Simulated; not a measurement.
Calculated with an electronic-structure code: NbSb₂, relaxation

Run with:

```bash
dft run input.yaml --threads 2 --pin off --max-ram 2560MiB --backend cpu --events-out ev --progress --plain --runs-dir out
```

Input:

```yaml
crystal:
  lattice:
    - [5.07933685, 1.80170363, 0.0]
    - [5.07933685, -1.80170363, 0.0]
    - [4.14255414, 0.0, -7.15491491]
  atoms:
    - { symbol: Sb, position: [0.142, 0.142, 0.973] }
    - { symbol: Sb, position: [0.858, 0.858, 0.027] }
    - { symbol: Nb, position: [0.843, 0.843, 0.696], spin: 1, spin_axis: [0.50106, 0.0, -0.86541] }
    - { symbol: Nb, position: [0.157, 0.157, 0.304], spin: 1, spin_axis: [0.50106, 0.0, -0.86541] }
    - { symbol: Sb, position: [0.596, 0.596, 0.607] }
    - { symbol: Sb, position: [0.404, 0.404, 0.393] }
  symmetry: { tolerance: 0.0003 }
kpoints:
  mp_grid: { grid: [5, 5, 3], shift: [0, 0, 0] }
magnetization:
  noncollinear: true
  spin_orbit: true
scf:
  occupations: { method: fermi_dirac, width: 0.0858 }
  lower_state_search: "off"
hamiltonian:
  pseudopotentials: { kind: paw_fr }
  xc: pbe
basis:
  ecutwfc: 420
  fft_grid_basis: typed
relax:
  max_steps: 40
  cell: { p_target: 5.0 }
  f_tol: 0.03
output:
  forces: true
  stress: true
  eigenvalues: true
  bader: true
  populations: true
  elf: true
  write_potential: true
  volumetric_format: npy
  dos:
    e_range: [-12, 8]
    de: 0.05
    projected: { site_lists: { Nb: [Nb], Sb: [Sb] } }
    method: { smearing: { sigma: 0.1, scheme: gaussian } }
  write_density: true
checkpoint:
  read: saved_state
```

Origin of the cell: a database entry, scaled a little.

The saved state is a converged single point of the same cell.

Steps («new basis» is an SCF on plane waves selected anew at the same cell):

```csv
step,ΔH (meV/atom),max force component (eV/Å),P (GPa),volume (Å³),SCF iterations,step was
1,0.0,0.485,6.82,130.96,13,accepted
2,45.5,1.286,3.63,133.45,8,rejected
3,-15.4,0.189,4.18,132.91,10,accepted
4,-15.1,0.168,4.93,132.42,6,rejected
5,-16.8,0.014,5.03,132.03,9,accepted
6,-16.8,0.003,5.01,132.08,5,accepted
7,-16.8,0.003,5.00,132.08,5,new basis
```

Before:

Space group C2/m (No. 12); the run's cell has a = 5.389 Å, b = 5.389 Å, c = 8.268 Å, α = 61.82°, β = 61.82°, γ = 39.06°. Shortest distances: Sb–Sb 2.69 Å, Nb–Sb 2.82 Å, Nb–Nb 3.21 Å.

The relaxed structure.

Space group C2/m (No. 12); the run's cell has a = 5.422 Å, b = 5.422 Å, c = 8.285 Å, α = 61.84°, β = 61.84°, γ = 38.77°. Shortest distances: Sb–Sb 2.78 Å, Nb–Sb 2.82 Å, Nb–Nb 3.12 Å.

```
CELL_PARAMETERS angstrom
5.11484 1.79992 0.00925
5.11484 -1.79992 0.00925
4.15847 0.00000 -7.16584
ATOMIC_POSITIONS crystal
Sb 0.14796 0.14796 0.96478
Sb 0.85204 0.85204 0.03522
Nb 0.84811 0.84811 0.68962
Nb 0.15189 0.15189 0.31038
Sb 0.59445 0.59445 0.61533
Sb 0.40555 0.40555 0.38467
```

* Enthalpy lowered by: 16.8 meV/atom
* Volume change: 0.86 %
* Final pressure: 5.00 GPa
* Relaxation steps listed: 7

Caveats: a starting moment was lost; no moments, though an odd count or open d shells may carry them; the k mesh is coarse if the cell is a metal; the relaxation held the start's symmetry, so the end may be a saddle point.

The run took 19 min on 2 threads of Arm Neoverse N1 (shared host), peak memory 1.3 GiB, from a saved density.
